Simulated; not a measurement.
## Response of YIn3 to small distortions

```
CELL_PARAMETERS angstrom
4.60000 0.00000 0.00000
0.00000 4.60000 0.00000
0.00000 0.00000 4.60000
ATOMIC_POSITIONS crystal
Y 0.00000 0.00000 0.00000
In 0.00000 0.50000 0.50000
In 0.50000 0.00000 0.50000
In 0.50000 0.50000 0.00000
```

Atoms are numbered in the order listed.

Conventional cell: a = 4.600 Å, b = 4.600 Å, c = 4.600 Å, α = 90.00°, β = 90.00°, γ = 90.00°. Around Y (atom 1) lie 12 In at 3.25 Å. In (atom 2) is surrounded by 4 Y at 3.25 Å and 8 In at 3.25 Å.

The cell is COD entry 1539399, as deposited and not checked against the literature; nothing was relaxed.

No spin–orbit coupling, which matters for the heavy atoms here.

Computed with DFT, PBEsol, all-electron PAW with datasets made for the crystal, scalar-relativistic.

Numerical set-up: a Γ-centred 8×8×8 k mesh, Fermi–Dirac smearing of 0.08 eV, cutoff 260 eV (chosen by the program for this cell), no spin polarisation.

The unchanged cell is at -1.28 GPa.

In a metal, stresses and small energies carry noise from the k mesh.

x, y and z are the Cartesian axes of the cell as listed; fractional coordinates follow a strain, and an engineering shear is twice the off-diagonal strain component.

With this change (equal xy, yz and zx engineering shear strains of -2 %), what becomes of the energy and stress?

Energy change +3 meV/atom; stress change (xx, yy, zz, yz, xz, xy) 0.07, 0.07, 0.07, 0.66, 0.66, 0.66 GPa, compression positive.

With this change (equal xy, yz and zx engineering shear strains of -1 %), what becomes of the energy and stress?

Energy change under 1 meV/atom; stress change (xx, yy, zz, yz, xz, xy) 0.02, 0.02, 0.02, 0.33, 0.33, 0.33 GPa, compression positive.

With this change (equal xy, yz and zx engineering shear strains of +1 %), what becomes of the energy and stress?

Energy change under 1 meV/atom; stress change (xx, yy, zz, yz, xz, xy) 0.02, 0.02, 0.02, -0.34, -0.34, -0.34 GPa, compression positive.

With this change (equal xy, yz and zx engineering shear strains of +2 %), what becomes of the energy and stress?

Energy change +3 meV/atom; stress change (xx, yy, zz, yz, xz, xy) 0.08, 0.08, 0.08, -0.67, -0.67, -0.67 GPa, compression positive.

Timing: 5 timed runs behind this (inputs of 4 atoms) needed 27 to 55 s of wall time each (median 55 s), on one thread of Arm Neoverse V2 or Intel Xeon at 2.5 GHz (Skylake/Cascade Lake). Launch command: `dft run input.yaml --threads 1 --pin off --max-ram 4096MiB --backend cpu --events-out ev --progress --plain --runs-dir out`. The hosts were shared with other jobs. The program was a development build.
